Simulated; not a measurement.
## BaAu₂: what changed settings do

The reference input for the program (plane-wave DFT with PAW):

```yaml
crystal:
  lattice:
    - [4.8040017148, 0.0, 0.0]
    - [-2.4020008574, 4.1603875249, 0.0]
    - [0.0, 0.0, 4.119]
  atoms:
    - { symbol: Ba, position: [0.0, 0.0, 0.0] }
    - { symbol: Au, position: [0.3333333333, 0.6666666667, 0.5] }
    - { symbol: Au, position: [0.6666666667, 0.3333333333, 0.5] }
basis:
  ecutwfc: 420
kpoints:
  mp_grid: { grid: [6, 6, 4] }
hamiltonian:
  xc: pbe
scf:
  occupations: { method: gaussian, width: 0.1 }
output:
  forces: true
  stress: true
  eigenvalues: true
```

Command:

```bash
dft run input.yaml --threads 1 --pin off --max-ram 1331MiB --backend cpu --events-out ev --progress --plain --runs-dir out
```

The run converges in 8 SCF iterations on 21 irreducible k-points: pressure 3.10 GPa, no gap.

The inputs are trials, many of them unsound on purpose. Their numbers show the effect of the settings and aren't properties of the material. Each trial's input is given as a difference from the reference's; energies are extrapolated to zero smearing where there is one, and pressure is positive in compression. Charged cells sit in a uniform background, and their pressures hang on that convention.

Trial 1:

```diff
 kpoints:
-  mp_grid: { grid: [6, 6, 4] }
+  mp_grid: { grid: [3, 3, 4], shift: [0.25, 0.25, 0.25] }
```

The run converges in 8 SCF iterations on 24 irreducible k-points: energy 17.8 meV per atom above the reference, pressure 3.11 GPa, largest force 0.132 eV/Å, no gap. It warns that the mesh lowers the symmetry.

Trial 2 (volume scaled):

```diff
 crystal:
   lattice:
-    - [4.8040017148, 0.0, 0.0]
-    - [-2.4020008574, 4.1603875249, 0.0]
-    - [0.0, 0.0, 4.119]
+    - [4.6088232697, 0.0, 0.0]
+    - [-2.3044116348, 3.9913580331, 0.0]
+    - [0.0, 0.0, 3.9516520132]
 scf:
-  occupations: { method: gaussian, width: 0.1 }
+  occupations: { method: fermi_dirac, width: 4.7 }
+  max_iter: 75
 output:
-  eigenvalues: true
+  eigenvalues: false
```

The run converges in 10 SCF iterations on 21 irreducible k-points: energy 724 meV per atom above the reference (the smearing is far too wide for the extrapolation to zero width), pressure 78.43 GPa.

Trial 3:

```diff
 basis:
-  ecutwfc: 420
+  ecutwfc: "40 Ry"
 hamiltonian:
+  dispersion: d4
```

The run converges in 9 SCF iterations on 21 irreducible k-points: pressure 0.73 GPa, no gap.

Trial 4:

```diff
+total_charge: 1
 basis:
-  ecutwfc: 420
+  ecutwfc: 250
```

The run converges in 9 SCF iterations on 21 irreducible k-points: pressure 8.75 GPa (with the neutralising background of the charged cell) (unreliable at so low a cutoff), no gap. It warns that the cutoff lies under the recommended one, 420 eV for these potentials.

Trial 5:

```diff
 scf:
+  max_iter: 70
 output:
+  populations: true
+accuracy: best
```

The program refuses the input:

```text
Error: YAML parse error: error: line 24 column 1: unknown variant `best`, expected one of low, medium, high
```

Next try, with these keys changed back:

```diff
-accuracy: best
```

The run converges in 8 SCF iterations on 21 irreducible k-points: the reference's energy to 0.01 meV per atom, pressure 3.10 GPa, no gap.

Trial 6:

```diff
 kpoints:
-  mp_grid: { grid: [6, 6, 4] }
+  mp_grid: { kspacing: 0.82 }
 scf:
+  convergence: { dr2_threshold: "1e-2 eV" }
+  max_iter: 59
+magnetization:
+  spin_polarized: true
+  noncollinear: true
```

The program refuses the input:

```text
Error: inconsistent input (magnetization.noncollinear, magnetization.spin_polarized): are mutually exclusive — non-collinear runs carry the full vector magnetisation; drop spin_polarized
```

Next try, with these keys changed back:

```diff
-magnetization:
-  spin_polarized: true
-  noncollinear: true
```

The run converges in 6 SCF iterations on 4 irreducible k-points: energy 91.4 meV per atom below the reference, pressure 3.69 GPa, no gap. It warns that the SCF threshold is loose for the forces; that the SCF threshold is loose for the stress.

Trial 7:

```diff
 basis:
+  ecutrho_ratio: 2
 hamiltonian:
-  xc: pbe
+  xc: blyp
 scf:
-  occupations: { method: gaussian, width: 0.1 }
+  occupations: { method: tetrahedron }
+  max_iter: 64
```

The run converges in 7 SCF iterations on 21 irreducible k-points: pressure 7.49 GPa, no gap. It warns that the printed bands weren't solved further after the SCF; that the density cutoff lies under the recommended one; that forces and stress under tetrahedra may miss the energy's slope.

Trial 8 (origin moved):

```diff
 crystal:
   atoms:
-    - { symbol: Ba, position: [0.0, 0.0, 0.0] }
-    - { symbol: Au, position: [0.3333333333, 0.6666666667, 0.5] }
-    - { symbol: Au, position: [0.6666666667, 0.3333333333, 0.5] }
+    - { symbol: Ba, position: [0.892, 0.996, 0.538] }
+    - { symbol: Au, position: [1.2253333333, 1.6626666667, 1.038] }
+    - { symbol: Au, position: [1.5586666667, 1.3293333333, 1.038] }
 scf:
+  max_iter: 30
+  convergence: { dr2_threshold: "1e-8 eV" }
```

The run converges in 9 SCF iterations on 21 irreducible k-points: the reference's energy to 0.01 meV per atom, pressure 3.10 GPa, no gap. It warns that the SCF threshold is loose for the stress.

Trial 9 (origin moved):

```diff
 crystal:
   atoms:
-    - { symbol: Ba, position: [0.0, 0.0, 0.0] }
-    - { symbol: Au, position: [0.3333333333, 0.6666666667, 0.5] }
-    - { symbol: Au, position: [0.6666666667, 0.3333333333, 0.5] }
+    - { symbol: Ba, position: [0.409, 0.88, 0.068] }
+    - { symbol: Au, position: [0.7423333333, 1.5466666667, 0.568] }
+    - { symbol: Au, position: [1.0756666667, 1.2133333333, 0.568] }
 kpoints:
-  mp_grid: { grid: [6, 6, 4] }
+  mp_grid: { grid: [3, 4, 1] }
 hamiltonian:
-  xc: pbe
+  xc: lda
 scf:
-  occupations: { method: gaussian, width: 0.1 }
+  occupations: { method: gaussian, width: 0.29 }
```

The run converges in 7 SCF iterations on 7 irreducible k-points: pressure -3.55 GPa, largest force 0.104 eV/Å, no gap. It warns that the mesh lowers the symmetry.

Trial 10:

```diff
 hamiltonian:
-  xc: pbe
+  xc: pbesol
+  dispersion: d3bjatm
```

The run converges in 7 SCF iterations on 21 irreducible k-points: pressure -3.08 GPa, no gap.

Trial 11:

```diff
 basis:
-  ecutwfc: 420
+  ecutwfc: "10 Ha"
```

The run converges in 8 SCF iterations on 21 irreducible k-points: energy 323 meV per atom above the reference, pressure 3.39 GPa, no gap. It warns that the cutoff lies under the recommended one, 420 eV for these potentials.

Trial 12:

```diff
 basis:
-  ecutwfc: 420
+  ecutwfc: 330
```

The run converges in 8 SCF iterations on 21 irreducible k-points: energy 12.7 meV per atom above the reference, pressure 3.07 GPa, no gap. It warns that the cutoff lies under the recommended one, 420 eV for these potentials.

Wall-clock times with 3 atoms in the input, where recorded: LDA single point, 3.5 s; PBEsol+D3(BJ)+ATM single point, 6.5 s; PBE single point (9 runs), 2.7 to 23 s each; PBE+D4 single point, 9.3 s; BLYP single point, 11 s. They ran on one thread (processor not recorded). This isn't a like-for-like benchmark. The program was a development build.
